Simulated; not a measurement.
Computed with an electronic-structure code, not measured. Plane-wave DFT: an element X is put into a periodic supercell of the crystal below and the atoms relax. X is one of the candidates, and is told by the neutral defect's formation energy over the elements (uncorrected), its moments where the run had spin, and its relaxed neighbours, eight at most.

```
cell
1.0
     0.0000    2.6781    2.6781
     2.6781    0.0000    2.6781
     2.6781    2.6781    0.0000
Zn S
1 1
Direct
  0.0000 0.0000 0.0000
  0.2500 0.2500 0.2500
```

host atoms in supercell: 32
functional: PBEsol
wave cutoff: 420 eV
k mesh: 2, 2, 2
k shift: 0.5, 0.5, 0.5 mesh steps
gaussian smearing: 0.02 eV
start displacement: 0 angstrom
electrons started on: no chosen atoms
candidate elements: Li, C, N, Mg, Zr, Ba
found formation energy: -1.069 eV
found largest move from host sites: 0.096 angstrom

| supercell vector | supercell times a (host cell vectors) | supercell times b (host cell vectors) | supercell times c (host cell vectors) |
| --- | --- | --- | --- |
| A | 1 | 1 | -3 |
| B | 1 | 1 | 1 |
| C | 1 | -3 | 1 |

```
change element  change kind  change place a (host cell vectors)  change place b (host cell vectors)  change place c (host cell vectors)
             X        on Zn                                   1                                   0                                   0
```

```csv
found neighbour element,found neighbour distance (angstrom)
S,2.415
S,2.415
S,2.415
S,2.415
```

Task: Which element is X?

Result: Mg.

Caveats: the atoms kept the symmetry of the start, so a distorted state could lie lower; the supercell is small.

Timing: 4 timed runs behind this (inputs of 2 to 32 atoms) needed 0.79 to 21 s of wall time each, on 8 threads of Arm Neoverse V2. Among them: PBEsol cell relaxation (2 atoms), 1.5 s; PBEsol single point (32 atoms), 6.4 s; PBEsol relaxation (32 atoms), 21 s. Launch command: `dft run input.yaml --threads 8 --pin off --max-ram 16384MiB --backend cpu --events-out ev --progress --plain --runs-dir out`. Each time covers all that its run computed. The machines were shared, and the program was a development build.
